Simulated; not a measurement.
# Sn2Ir (Fm-3m): notebook, part 2 of 2

## Step 5: Single point, LDA, 20.37 Å³/atom (volume scaled by 0.96)

File input.yaml:

```yaml
crystal:
  lattice:
    - [0.0, 3.1261704254, 3.1261704254]
    - [3.1261704254, 0.0, 3.1261704254]
    - [3.1261704254, 3.1261704254, 0.0]
  atoms:
    - { symbol: Ir, position: [0.0, 0.0, 0.0] }
    - { symbol: Sn, position: [0.75, 0.75, 0.75] }
    - { symbol: Sn, position: [0.25, 0.25, 0.25] }
hamiltonian:
  xc: lda
  pseudopotentials: { kind: paw }
kpoints:
  mp_grid: { grid: [7, 7, 7] }
scf:
  occupations: { method: fermi_dirac, width: 0.05 }
output:
  forces: true
  stress: true
  eigenvalues: true
```

The run is started by

```
> dft run input.yaml --threads 2 --pin off --max-ram 5632MiB --backend cpu --events-out ev --progress --plain --runs-dir out
```

Wall time 1.3 s (2 threads of Arm Neoverse V1, shared host); peak memory 0.3 GiB.

The run converged. Its results:

| Property | Result |
| --- | --- |
| Free energy | -23423.3470 eV |
| Pressure | 3.1 GPa |
| Band gap on the k mesh | none (metal or under the smearing width) |

Caveat: the PAW data sets come from PBE, with cores solved anew for the run's functional, which leaves a small shift of forces and pressure.

## Step 6: Single point, LDA, 20.79 Å³/atom (volume scaled by 0.98)

Changes to input.yaml since step 5:

```diff
@@ -2,5 +2,5 @@
   lattice:
-    - [0.0, 3.1261704254, 3.1261704254]
-    - [3.1261704254, 0.0, 3.1261704254]
-    - [3.1261704254, 3.1261704254, 0.0]
+    - [0.0, 3.1477309028, 3.1477309028]
+    - [3.1477309028, 0.0, 3.1477309028]
+    - [3.1477309028, 3.1477309028, 0.0]
   atoms:
```

Potentials or basis: built-in PAW.

The run is started by

```
> dft run input.yaml --threads 2 --pin off --max-ram 5632MiB --backend cpu --events-out ev --progress --plain --runs-dir out
```

Run time: 1.3 s. Hardware: 2 threads of Arm Neoverse V1, shared host; peak memory 0.31 GiB.

The run converged. Its results:

```
Free energy            : -23423.3596 eV
Pressure               : 0.1 GPa
Band gap on the k mesh : none (metal or under the smearing width)
```

Caveat: the PAW data sets come from PBE, with cores solved anew for the run's functional, which leaves a small shift of forces and pressure.

## Step 7: Single point, LDA, 21.22 Å³/atom

Changes to input.yaml since step 6:

```diff
@@ -2,5 +2,5 @@
   lattice:
-    - [0.0, 3.1477309028, 3.1477309028]
-    - [3.1477309028, 0.0, 3.1477309028]
-    - [3.1477309028, 3.1477309028, 0.0]
+    - [0.0, 3.169, 3.169]
+    - [3.169, 0.0, 3.169]
+    - [3.169, 3.169, 0.0]
   atoms:
@@ -20 +20,5 @@
   eigenvalues: true
+  write_density: true
+  write_potential: true
+  elf: true
+  volumetric_format: npy
```

The run is started by

```
> dft run input.yaml --threads 2 --pin off --max-ram 5632MiB --backend cpu --events-out ev --progress --plain --runs-dir out
```

Wall time 1.7 s (2 threads of Arm Neoverse V1, shared host); peak memory 0.31 GiB.

The run converged. Its results:

* Free energy: -23423.3502 eV
* Pressure: -2.4 GPa
* Band gap on the k mesh: none (metal or under the smearing width)

Caveat: the PAW data sets come from PBE, with cores solved anew for the run's functional, which leaves a small shift of forces and pressure.

## Step 8: Single point, LDA, 21.64 Å³/atom (volume scaled by 1.02)

Changes to input.yaml since step 7:

```diff
@@ -2,5 +2,5 @@
   lattice:
-    - [0.0, 3.169, 3.169]
-    - [3.169, 0.0, 3.169]
-    - [3.169, 3.169, 0.0]
+    - [0.0, 3.1899873666, 3.1899873666]
+    - [3.1899873666, 0.0, 3.1899873666]
+    - [3.1899873666, 3.1899873666, 0.0]
   atoms:
@@ -20,5 +20 @@
   eigenvalues: true
-  write_density: true
-  write_potential: true
-  elf: true
-  volumetric_format: npy
```

The run is started by

```
> dft run input.yaml --threads 2 --pin off --max-ram 5632MiB --backend cpu --events-out ev --progress --plain --runs-dir out
```

It took 1.3 s on 2 threads of Arm Neoverse V1, shared host; peak memory 0.31 GiB.

Results (log left out):

| Property | Result |
| --- | --- |
| Free energy | -23423.3220 eV |
| Pressure | -4.6 GPa |
| Band gap on the k mesh | none (metal or under the smearing width) |

Caveat: the PAW data sets come from PBE, with cores solved anew for the run's functional, which leaves a small shift of forces and pressure.

## Step 9: Single point, LDA, 22.07 Å³/atom (volume scaled by 1.04)

Changes to input.yaml since step 8:

```diff
@@ -2,5 +2,5 @@
   lattice:
-    - [0.0, 3.1899873666, 3.1899873666]
-    - [3.1899873666, 0.0, 3.1899873666]
-    - [3.1899873666, 3.1899873666, 0.0]
+    - [0.0, 3.2107021507, 3.2107021507]
+    - [3.2107021507, 0.0, 3.2107021507]
+    - [3.2107021507, 3.2107021507, 0.0]
   atoms:
```

Potentials or basis: built-in PAW.

The run is started by

```
> dft run input.yaml --threads 2 --pin off --max-ram 5632MiB --backend cpu --events-out ev --progress --plain --runs-dir out
```

It took 1.3 s on 2 threads of Arm Neoverse V1, shared host; peak memory 0.3 GiB.

The run converged. Its results:

```yaml
Free_energy: -23423.2775 eV
Pressure: -6.5 GPa
Band_gap_on_the_k_mesh: none (metal or under the smearing width)
```

Caveat: the PAW data sets come from PBE, with cores solved anew for the run's functional, which leaves a small shift of forces and pressure.

## Step 10: Single point, LDA, 22.49 Å³/atom (volume scaled by 1.06)

Changes to input.yaml since step 9:

```diff
@@ -2,5 +2,5 @@
   lattice:
-    - [0.0, 3.2107021507, 3.2107021507]
-    - [3.2107021507, 0.0, 3.2107021507]
-    - [3.2107021507, 3.2107021507, 0.0]
+    - [0.0, 3.2311530343, 3.2311530343]
+    - [3.2311530343, 0.0, 3.2311530343]
+    - [3.2311530343, 3.2311530343, 0.0]
   atoms:
@@ -20 +20,5 @@
   eigenvalues: true
+  write_density: true
+  write_potential: true
+  elf: true
+  volumetric_format: npy
```

The run is started by

```
> dft run input.yaml --threads 2 --pin off --max-ram 5632MiB --backend cpu --events-out ev --progress --plain --runs-dir out
```

Run time: 1.8 s. Hardware: 2 threads of Arm Neoverse V1, shared host; peak memory 0.33 GiB.

Results (log left out):

- Free energy: -23423.2187 eV
- Pressure: -8.3 GPa
- Band gap on the k mesh: none (metal or under the smearing width)

Caveat: the PAW data sets come from PBE, with cores solved anew for the run's functional, which leaves a small shift of forces and pressure.

## Step 11: Equation of state, LDA

No new run: the results of the series are fitted here.

What came out:

```
Equilibrium volume                      : 20.81 Å³/atom
Bulk modulus                            : 134 GPa
Pressure derivative of the bulk modulus : 6.1
```

Energy against volume, from the lowest point:
```
volume (Å³/atom)  energy (meV/atom)
          19.944              16.89
          20.368               4.18
          20.792               0.00
          21.217               3.10
          21.641              12.51
          22.065              27.34
          22.490              46.97
```

Spin-orbit coupling is left out, which matters for the levels of Ir. Zero-point motion and thermal expansion aren't in these numbers.

## Step 12: Summary

| task | level | k mesh | atoms under strain | gap on the mesh (eV) |
| --- | --- | --- | --- | --- |
| phonons | PBEsol | 6 × 6 × 6 | - | none |
| elastic constants | PBEsol | 6 × 6 × 6 | clamped | none |
| equation of state | LDA | 7 × 7 × 7 | - | - |

Alike in all rows: potentials or basis built-in PAW; no spin polarisation; cell as given; cutoff (eV) 420; smearing fermi-dirac 0.05 eV.

Caveats: the PAW data sets come from PBE, with cores solved anew for the run's functional, which leaves a small shift of forces and pressure (some runs); elastic constants of metals need much finer meshes, so these are rough (some runs).

Total energies depend on the potentials used, so only differences within one code and one set of settings carry meaning.
